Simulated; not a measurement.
**Cu₃N (Pm-3m), phonons: input and output**

Level of theory: r²SCAN, all-electron LAPW, scalar-relativistic.

The cell comes from a PAW relaxation under the same functional.

The structure is one entry of a database and needn't be the stable phase.

Command line:

```sh
dft run input.yaml --threads 1 --pin off --max-ram 3072MiB --backend cpu --events-out ev --progress --plain --runs-dir out
```

Input:

```yaml
crystal:
  lattice:
    - [3.78690096012, 0.0, 0.0]
    - [0.0, 3.78690096012, 0.0]
    - [0.0, 0.0, 3.78690096012]
  atoms:
    - { symbol: Cu, position: [0.5, 0.0, 0.0] }
    - { symbol: Cu, position: [0.0, 0.5, 0.0] }
    - { symbol: Cu, position: [0.0, 0.0, 0.5] }
    - { symbol: "N", position: [0.0, 0.0, 0.0] }
kpoints:
  mp_grid: { grid: [8, 8, 8] }
scf:
  occupations: { method: fixed }
hamiltonian:
  xc: r2scan
  pseudopotentials: { kind: all_electron, lapw: { basis_error: 0.0005 } }
phonons:
  supercell: [1, 1, 1]
```

Output (shortened where marked):

```
Warning: RAYON_NUM_THREADS=1 ignored (pool sized by the plan → 1); use --threads N
LAPW: plane waves up to 11.638 Å⁻¹, error target 5.0e-4 eV per atom; small_component_spin mean_spin; N in spheres of 0.803 Å, 7 of its electrons in bands, Dirac shells []; Cu in spheres of 1.033 Å, 19 of its electrons in bands, ...
Engine: dft, aarch64-unknown-linux-gnu
Pseudopotentials: kind: all_electron
Pseudopotential: Cu, LAPW, valence charge 19, lapw/all_electron/scalar/gaussian/Cu, Koelling and Harmon's equation, gaussian nucleus
Pseudopotential: N, LAPW, valence charge 7, lapw/all_electron/scalar/gaussian/N, Koelling and Harmon's equation, gaussian nucleus
Functional definition: r2SCAN
  parameter k0 = 0.174
  parameter k1 = 0.065
  parameter a1 = 4.9479
  exchange = r2scan_x(k0 = k0, k1 = k1, a1 = a1)
  correlation = r2scan_c
davidson cushion auto → on  (no smearing: the cushion is to keep the highest requested band from converging to the state above it; pin scf.eigensolver.cushion to override)
Crystal: 4 atoms, lattice volume = 54.307 Å³
Basis set: ecut = 516.0428081408832 eV, 1419 PW (Γ), exchange–correlation at level 3
Bands: 39, of which v1, the nominal top of the filled ones, is band 32 counted from 1 (31 counted from 0)
Symmetry: 48 space group operations
k-points: 35 of 512
Non-local potential: Cu, projectors of the file, none
Non-local potential: N, projectors of the file, none
Initial density: superposition of atomic densities (chi_scale 0.1, normalization cell, long waves kept (reshape's long-wave potential 0.01 eV rms))
Initial wavefunctions: plane waves of lowest kinetic energy (no species holds an atomic orbital)
Functional: x = r2scan, c = r2scan; τ floored in thin density (d = 2e-4 eV/Å³)
iter 1 solved again at ethr=1.23e-2 eV; its pass at ethr=1.00e-1 eV (dr2=7.85e0 eV) is discarded
SCF iter   1: F=—  HF=-136618.700813 eV  |F-HF|=—  |Δ(HF+E_count)|=         —  Δρ=1.12e-1  dr2=7.86e0  dr2_τ=1.34e1  ethr=1.23e-2  ⟨swp⟩=2.0  Hψ=8651  notcnv=0
preconditioner: auto → Resta (q_TF=auto, 2.804 Å⁻¹)  ε∞=11.2  [insulator: Δε(μ)=0.042 eV  Ē_g=9.733 eV  n_scr=18 (ndim 8)  ℏωp=31.1 eV  f_vac=0.133  ε∞_Penn≈11.2]
SCF iter   2: F=—  HF=-136617.846975 eV  |F-HF|=—  |Δ(HF+E_count)|=   8.54e-1  Δρ=3.91e-2  dr2=1.01e0  dr2_τ=5.02e1  ethr=1.23e-2  ⟨swp⟩=3.0  Hψ=4444  notcnv=0
SCF iter   3: F=—  HF=-136615.454515 eV  |F-HF|=—  |Δ(HF+E_count)|=    2.39e0  Δρ=2.81e-2  dr2=6.31e-1  dr2_τ=9.54e-2  ethr=1.58e-3  ⟨swp⟩=3.0  Hψ=4740  notcnv=0
SCF iter   4: F=—  HF=-136615.362520 eV  |F-HF|=—  |Δ(HF+E_count)|=         —  Δρ=1.28e-2  dr2=1.48e-1  dr2_τ=6.88e-2  ethr=9.85e-4  ⟨swp⟩=3.0  Hψ=4217  notcnv=0
the basis was enlarged: its passes take 3.2 MiB over the memory plan, 1 of 1 planned eigensolver slots
iter 5 solved again at ethr=6.31e-6 eV; its pass at ethr=2.31e-4 eV (dr2=4.04e-3 eV) is discarded
SCF iter   5: F=—  HF=-136615.353496 eV  |F-HF|=—  |Δ(HF+E_count)|=   9.02e-3  Δρ=2.84e-3  dr2=4.04e-3  dr2_τ=7.66e-3  ethr=6.31e-6  ⟨swp⟩=2.0  Hψ=7409  notcnv=0
SCF iter   6: F=—  HF=-136615.353839 eV  |F-HF|=—  |Δ(HF+E_count)|=   3.42e-4  Δρ=7.36e-4  dr2=4.77e-4  dr2_τ=1.13e-4  ethr=6.31e-6  ⟨swp⟩=3.0  Hψ=4256  notcnv=0
[... 24 lines left out ...]
SCF iter   4: F=—  HF=-136615.352913 eV  |F-HF|=—  |Δ(HF+E_count)|=   5.63e-6  Δρ=5.86e-5  dr2=1.71e-6  dr2_τ=4.74e-5  ethr=7.60e-9  ⟨swp⟩=3.0  Hψ=8488  notcnv=0  defer=3
SCF iter   5: F=—  HF=-136615.352911 eV  |F-HF|=—  |Δ(HF+E_count)|=   2.63e-6  Δρ=1.54e-5  dr2=1.13e-7  dr2_τ=1.58e-6  ethr=2.67e-9  ⟨swp⟩=3.0  Hψ=8326  notcnv=0
SCF iter   6: F=—  HF=-136615.352911 eV  |F-HF|=—  |Δ(HF+E_count)|=   4.39e-8  Δρ=6.34e-6  dr2=2.03e-8  dr2_τ=3.16e-9  ethr=1.77e-10  ⟨swp⟩=3.0  Hψ=7968  notcnv=0
SCF iter   7: F=—  HF=-136615.352911 eV  |F-HF|=—  |Δ(HF+E_count)|=   1.40e-8  Δρ=2.37e-6  dr2=3.97e-9  dr2_τ=6.19e-9  ethr=3.18e-11  ⟨swp⟩=3.0  Hψ=8363  notcnv=0
SCF iter   8: F=-136615.352911 eV  HF=-136615.352911 eV  |F-HF|=2.91e-11  |Δ(HF+E_count)|=  2.33e-10  Δρ=8.65e-7  dr2=6.37e-10  dr2_τ=2.72e-11  ethr=1.05e-11 (applied; sched 6.20e-12)  ⟨swp⟩=3.0  Hψ=8224  notcnv=0
SCF 3 converged in 8 iterations: F = -136615.352911 eV  dr2 = 6.37e-10
Symmetry: 2 space group operations
k-points: 150 of 512 (time reversal used)
iter 1 solved again at ethr=2.08e-7 eV; its pass at ethr=1.00e-1 eV (dr2=1.33e-4 eV) is discarded
SCF iter   1: F=—  HF=-136615.353463 eV  |F-HF|=—  |Δ(HF+E_count)|=         —  Δρ=3.68e-4  dr2=1.24e-4  dr2_τ=9.89e-6  ethr=2.08e-7  ⟨swp⟩=4.5  Hψ=47786  notcnv=0
SCF iter   2: F=—  HF=-136615.353447 eV  |F-HF|=—  |Δ(HF+E_count)|=   1.60e-5  Δρ=2.17e-4  dr2=4.79e-5  dr2_τ=1.24e-6  ethr=1.94e-7  ⟨swp⟩=2.0  Hψ=17252  notcnv=0  defer=1
iter 3 solved again at ethr=3.68e-9 eV; its pass at ethr=7.48e-8 eV (dr2=2.35e-6 eV) is discarded
SCF iter   3: F=—  HF=-136615.353442 eV  |F-HF|=—  |Δ(HF+E_count)|=   5.82e-6  Δρ=4.37e-5  dr2=2.35e-6  dr2_τ=5.07e-7  ethr=3.68e-9  ⟨swp⟩=2.0  Hψ=31574  notcnv=0  defer=2
SCF iter   4: F=—  HF=-136615.353443 eV  |F-HF|=—  |Δ(HF+E_count)|=   1.43e-6  Δρ=3.64e-5  dr2=1.01e-6  dr2_τ=1.70e-5  ethr=3.67e-9  ⟨swp⟩=3.0  Hψ=19272  notcnv=0  defer=2  recentre
SCF iter   5: F=—  HF=-136615.353442 eV  |F-HF|=—  |Δ(HF+E_count)|=   8.90e-7  Δρ=1.62e-5  dr2=1.69e-7  dr2_τ=6.89e-7  ethr=1.58e-9  ⟨swp⟩=2.3  Hψ=17309  notcnv=0
SCF iter   6: F=—  HF=-136615.353442 eV  |F-HF|=—  |Δ(HF+E_count)|=   4.55e-8  Δρ=7.71e-6  dr2=3.74e-8  dr2_τ=3.50e-7  ethr=2.64e-10  ⟨swp⟩=3.0  Hψ=18314  notcnv=0
SCF iter   7: F=—  HF=-136615.353442 eV  |F-HF|=—  |Δ(HF+E_count)|=   8.96e-9  Δρ=4.51e-6  dr2=1.34e-8  dr2_τ=5.64e-8  ethr=5.85e-11  ⟨swp⟩=3.0  Hψ=17633  notcnv=0
SCF iter   8: F=—  HF=-136615.353442 eV  |F-HF|=—  |Δ(HF+E_count)|=   2.21e-9  Δρ=1.74e-6  dr2=1.94e-9  dr2_τ=2.56e-9  ethr=2.09e-11  ⟨swp⟩=3.0  Hψ=18361  notcnv=0
SCF iter   9: F=-136615.353442 eV  HF=-136615.353442 eV  |F-HF|=0.00e0  |Δ(HF+E_count)|=  9.31e-10  Δρ=5.70e-7  dr2=2.00e-10  dr2_τ=1.33e-10  ethr=9.89e-12 (applied; sched 3.03e-12)  ⟨swp⟩=3.0  Hψ=17632  notcnv=0
SCF 4 converged in 9 iterations: F = -136615.353442 eV  dr2 = 2.00e-10
SCF converged after 2 iterations
Free energy (F): -136615.353873 eV
Harris-Foulkes:  -136615.353873 eV  (|F-HF|=1.16e-10)
Internal energy: -136615.353873 eV  (E = F + TS)
E sigma→0 (E₀):  -136615.353873 eV
Fermi energy:    11.321306 eV
--- Per-component energies (eV) ---
  E_band       = -2198.085451
  E_kinetic    = 138928.271214
  E_xc         = -5736.160819
  E_electrostatic = -269807.464269  (all electrons and nuclei)
  E_smearing   = -0.000000  (= −TS)
  E_closure    = 0.000000  (closes the sum)
  Σ components = -136615.353873   (vs F -136615.353873, Δ=0.00e0)
  Basis errors (estimates in eV, not in F): energy 3.3e-4 per atom: plane waves 3.0e-4 (1.7e-4 summed), levels above the bands 0.0e0, relativity 1.1e-7, radial functions 2.4e-5, core shells 2.7e-8; eigenvalues (radial functions ...
--- Forces (eV/Å), atoms counted from 1 ---
  atom   1  Cu     0.00000000    -0.00000000    -0.00000000
  atom   2  Cu     0.00000000     0.00000000     0.00000000
  atom   3  Cu     0.00000000     0.00000000    -0.00000000
  atom   4  N     -0.00000000    -0.00000000    -0.00000000
  max |Σ_I F_I| component: 1.71e-30 eV/Å
--- Phonons: 2 displaced members + reference (amplitude 0.01 Å, Σ member SCF iterations 17) ---
  symmetry images taken by strict's conditions (phonons.symmetry_images: auto; settled by no image being taken that strict refuses)
  ASR residual: 2.809e-4 → 0.000e0 eV/Å²; symmetrization residual: 3.103e-4 eV/Å²
  largest component of a force at the reference: 1.6e-30 eV/Å
  ASR residual per site (eV/Å²): 2.81e-4 2.81e-4 2.81e-4 2.29e-5
  Γ frequencies (cm⁻¹): 0.00 0.00 0.00 92.63 92.63 92.63 157.73 157.73 157.73 671.63 671.63 671.63
  density of states and harmonic sums: on the 16×16×16 q-mesh, interpolated from the force constants of a 1×1×1 supercell (no non-analytic term)
  largest difference from the sums on the solved wave vectors: F 4.75e-1 eV, S 7.34e-4 and C_V 2.58e-4 eV/K
```

The calculation finished and met its thresholds.

Zone-centre phonons:

Harmonic phonons of a crystal by Kohn-Sham DFT at the given cell, standard atomic masses, acoustic sum rule imposed; negative wavenumbers are unstable modes; optical zone-centre levels upwards with Mulliken labels, activity, and the element with most of the kinetic energy.

```json
{
  "Point group": "m-3m"
}
```

| number | phonon wavenumber (cm⁻¹) | label | infrared | raman | lead element |
| --- | --- | --- | --- | --- | --- |
| 1 | 92.6 | T2u | no | no | Cu |
| 2 | 157.7 | T1u | yes | no | Cu |
| 3 | 671.6 | T1u | yes | no | N |

Caveats: zone-boundary modes aren't tested; the gap is tiny at this level, and band order or a closed gap can change these values; no LO-TO term at the zone centre.

It took 11 min on 1 thread of Arm Neoverse V2, on a shared host, peak memory 1.4 GiB.
